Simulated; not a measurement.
**How much do the gradients of Zr3Al4C6 depend on the method?**

Cell: a computed structure from the Materials Project (it need not be an observed phase).

```cif
data_Zr3Al4C6
_symmetry_space_group_name_H-M 'R-3m:H'
_symmetry_Int_Tables_number 166
_cell_length_a 3.3570
_cell_length_b 3.3570
_cell_length_c 49.3052
_cell_angle_alpha 90.000
_cell_angle_beta 90.000
_cell_angle_gamma 120.000
loop_
_atom_site_label
_atom_site_type_symbol
_atom_site_symmetry_multiplicity
_atom_site_Wyckoff_symbol
_atom_site_fract_x
_atom_site_fract_y
_atom_site_fract_z
Zr1 Zr 3 b 0.0000 0.0000 0.5000
Zr2 Zr 6 c 0.0000 0.0000 0.8883
Al4 Al 6 c 0.0000 0.0000 0.3524
Al5 Al 6 c 0.0000 0.0000 0.2685
C8 C 6 c 0.0000 0.0000 0.3081
C9 C 6 c 0.0000 0.0000 0.4163
C11 C 6 c 0.0000 0.0000 0.8055
```

One atom of each set is listed; the run and its k-mesh use a cell of 13 atoms with edges of 16.55, 16.55, 16.55 Å.

First run. Computed with an electronic-structure code: DFT, PBE, plane waves and PAW, scalar-relativistic, 420 eV cutoff, Γ-centred 11×11×11 k-points, Fermi–Dirac smearing 0.05 eV.

| site | V_zz (10²¹ V/m²) | η |
| --- | --- | --- |
| Zr1 | -0.72 | 0.00 |
| Zr2 | 0.41 | 0.00 |
| Al4 | 4.84 | 0.00 |
| Al5 | -3.02 | 0.00 |
| C8 | 1.06 | 0.00 |
| C9 | -0.29 | 0.00 |
| C11 | -0.052 | 0.00 |

Second run. The same atoms and settings, except that the functional is r2SCAN and the cutoff is 500 eV.

(1) What does the second run give?

Results:

(1) 

```
site    V_zz     η  change of V_zz
 Zr1   -0.60  0.00           +0.12
 Zr2    0.28  0.00           -0.13
 Al4    4.83  0.00           -0.01
 Al5   -3.09  0.00           -0.07
  C8    1.11  0.00           +0.05
  C9   -0.30  0.00           -0.01
 C11  -0.064  0.00           -0.01
```

The largest change of V_zz is on Zr2, from 0.41 to 0.28. In per cent, |V_zz| changes by 0 to +2 on Al (all sites that start above 2).

The run finds no gap above 0.1 eV (a metal, or nearly one), so the gradients can move by 10 % or more with the k-mesh. Without spin–orbit coupling (the program notes it for Zr) the gradients can shift by some per cent, and by up to a factor of two, as the program warns.
For the second run: The largest force is 0.3 eV/Å, so the atoms aren't at the calculated equilibrium and relaxing them would move these values. With these PAW files V_zz is typically within 2 to 3 % of all-electron values, but misses above 10 % occur on Al.

Time and hardware: of two timed runs behind this (inputs of 13 atoms), the shorter needed 48 s of wall time and the longer 1.8 min, on one thread of Intel Xeon 6975P-C (Granite Rapids). Launch command: `dft run input.yaml --threads 1 --pin off --max-ram 2560MiB --backend cpu --events-out ev --progress --plain --runs-dir out`. The hosts were shared with other jobs. The program was a development build.
